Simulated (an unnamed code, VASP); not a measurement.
# One calculation of RbCl, two programs

The input INCAR:

```
SYSTEM = RbCl
ALGO     = Normal         ! electronic algorithm
EDIFF    = 1E-6           ! SCF threshold, eV
ENCUT    = 520            ! plane-wave cutoff, eV
GGA      = PE             ! functional
ISIF     = 2              ! what is computed and relaxed
ISMEAR   = -1             ! smearing method
LASPH    = .TRUE.         ! aspherical terms in the spheres
LCHARG   = .TRUE.         ! write CHGCAR
LELF     = .TRUE.         ! ELF
LREAL    = .FALSE.        ! projectors in reciprocal space
LVHAR    = .TRUE.       
LWAVE    = .FALSE.        ! write WAVECAR
NBANDS   = 15             ! bands
NELM     = 80             ! most SCF steps
PREC     = Accurate       ! precision mode
SIGMA    = 0.02           ! smearing width, eV
```

Contents of KPOINTS:

```
k-points
0
G
  7 7 7
  0 0 0
```

The input POSCAR:

```
RbCl
1.0
    3.7168851493      0.0000000000      0.0000000000
    0.0000000000      3.7168851493      0.0000000000
    0.0000000000      0.0000000000      3.7168851493
Rb Cl
1 1
Direct
    0.0000000000      0.0000000000      0.0000000000
    0.5000000000      0.5000000000      0.5000000000
```

Input for the unnamed code:

```yaml
crystal:
  lattice:
    - [3.7168851493, 0.0, 0.0]
    - [0.0, 3.7168851493, 0.0]
    - [0.0, 0.0, 3.7168851493]
  atoms:
    - { symbol: Rb, position: [0.0, 0.0, 0.0] }
    - { symbol: Cl, position: [0.5, 0.5, 0.5] }
kpoints:
  mp_grid: { grid: [7, 7, 7] }
scf:
  occupations: { method: fermi_dirac, width: 0.02 }
hamiltonian:
  xc: pbe
  pseudopotentials: { kind: all_electron, lapw: { basis_error: 0.00025 } }
output:
  forces: true
  stress: true
  eigenvalues: true
```

Change from the starting cell: volume scaled by 0.98.

Alike in both runs: task single point; functional PBE; k mesh 7 × 7 × 7; occupations fermi-dirac, width 0.02 eV; no spin polarisation.

|  | VASP | unnamed code |
| --- | --- | --- |
| version | VASP 6.6.1 | unnamed code |
| potentials or method | VASP PAW PBE potentials, release 64 (Rb_sv, Cl) | all-electron LAPW, scalar-relativistic |
| plane-wave cutoff (eV) | 520 | see its input |

```tsv
	VASP	unnamed code	unnamed code less VASP
gap on the k mesh at the Fermi level (eV)	5.90	5.90	+0.005
pressure (GPa)	6.4	6.3	-0.06
```

The unnamed code ran all-electron here, so the differences hold the error of VASP's frozen core and of both bases.

Caveats: an odd mesh through Γ misses points on the zone boundary, where band edges often lie.
